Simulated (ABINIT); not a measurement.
WC:

```
CELL_PARAMETERS angstrom
0.00000 2.19268 2.19268
2.19268 0.00000 2.19268
2.19268 2.19268 0.00000
ATOMIC_POSITIONS crystal
W 0.00000 0.00000 0.00000
C 0.50000 0.50000 0.50000
```

Measurements of this composition are mostly on another form, of space group No. 187.

Base run:

```yaml
Program: ABINIT 10.8.3 (patched build)
Functional: LDA
Potentials_or_basis: JTH PAW PBE v2.0
Cutoff: 626 eV
k_mesh: 10 × 10 × 10
Occupations: fermi-dirac, width 0.05 eV
Spin: no spin polarisation
```

Its results: band gap on the k mesh none (metal or under the smearing width); pressure -15.2 GPa.

Q: After a change of settings the same cell gave: band gap on the k mesh none (metal or under the smearing width); pressure 3.1 GPa. Which change was it?
A. functional from LDA to RPBE
B. functional from LDA to BLYP
C. functional from LDA to r2SCAN
D. functional from LDA to SCAN

A: A.

RPBE binds less tightly than LDA, so the same cell stands under more pressure.

Caveats: the PAW data sets were made with another functional, which shifts forces and pressure a little.

Time and hardware: 11 timed runs behind this (inputs of 2 atoms) took 24 to 90 s of wall time each (median 30 s), on one thread of Arm Neoverse V1. Among them: LDA single point, 24 s; r2SCAN single point, 90 s. The times give a sense of scale, and aren't a controlled comparison. The hosts were shared with other jobs.
